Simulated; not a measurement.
The system is Bi.

```
Bi
1.0
     4.65841    0.00000    0.00000
     0.00000    4.52639    0.00000
    -0.34597    0.00000    6.51195
Bi
4
Cartesian
  0.9120 1.1316 4.8757
  3.4005 3.3948 1.6362
  1.0780 1.1316 1.6207
  3.2345 3.3948 4.8913
```

This isn't the form of Bi at room conditions, which is rhombohedral.

Base run:

* Program: an electronic-structure code
* Functional: r2SCAN
* Potentials or basis: all-electron LAPW, scalar-relativistic
* Cutoff: 171 eV
* Density cutoff: 682 eV
* Basis error allowed: 0.002 eV/atom
* k mesh: 6 × 6 × 4
* Occupations: fermi-dirac, width 0.05 eV
* Spin: no spin polarisation

Its results: pressure 0.1 GPa.

Q: After a change of settings the same cell gave: pressure -1.3 GPa. Which change was it?
A. functional from r2SCAN to PBEsol
B. functional from r2SCAN to LDA
C. functional from r2SCAN to PBE

A: A.

Not every run made on this cell is shown here.

Timing: 5 timed runs behind this (inputs of 4 atoms) needed 35 to 69 s of wall time each (median 64 s), on 2 threads of Arm Neoverse V2 or Intel Xeon Platinum 8488C (Sapphire Rapids). The hosts were shared with other jobs. The program was a development build.
